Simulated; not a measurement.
A (001) slab of Zr2Au (I4/mmm (No. 139)), 6 planes, outer planes Zr (top) and Zr (bottom), with 6 atoms (Zr4Au2) in a surface cell of A = 10.869 Å², as cut from the bulk:

```
CELL_PARAMETERS angstrom
3.29682 0.00000 0.00000
0.00000 3.29682 0.00000
0.00000 0.00000 24.56367
ATOMIC_POSITIONS crystal
Zr 0.00000 0.00000 0.30533
Au 0.50000 0.50000 0.38126
Zr 0.00000 0.00000 0.45720
Zr 0.50000 0.50000 0.54280
Au 0.00000 0.00000 0.61874
Zr 0.50000 0.50000 0.69467
```

Method: DFT r2SCAN, scalar-relativistic, plane waves, PAW. Cutoff 500 eV; k points 11×11×1 on the computed 6-atom cell (Γ-centred); Gaussian smearing, width 0.10 eV; no spin polarisation. The cell repeats along c with a dipole correction in the vacuum.

Against the same 6 atoms in the bulk, the slab as cut lies 3.344 eV higher and the relaxed slab 3.327 eV higher.

(1) Work out the surface energy before and after relaxation.

(2) What is the ideal work of this cut, per area?

Answers

(1) The slab has two faces, so γ = (E_slab − N·E_bulk)/(2A), the mean of both. As cut: 3.344/(2 × 10.869) = 0.1538 eV/Å², and 1 eV/Å² = 16.02 J/m², so γ = 2.46 J/m². Relaxed: 3.327/(2 × 10.869) = 0.1530 eV/Å² = 2.45 J/m². Relaxation recovers 0.5 % of the cost of cutting.

(2) Griffith's ideal work is 2γ: 4.93 J/m² if the new faces stay rigid, 4.90 J/m² if they relax. Other cuts parallel to this plane can cost less. One thickness was run, 6 planes, so γ can still shift with it.

Wall time of the runs, where recorded: r2SCAN single point (2 runs, 3 to 6 atoms), 40 to 71 s each on one thread (processor not recorded); r2SCAN relaxation (6 atoms), 5.2 min on one thread (processor not recorded); r2SCAN cell relaxation (3 atoms), 9.5 min on one thread of Arm Neoverse V1. This isn't a like-for-like benchmark. Some hosts were shared, so the times are rough. The program was a development build.
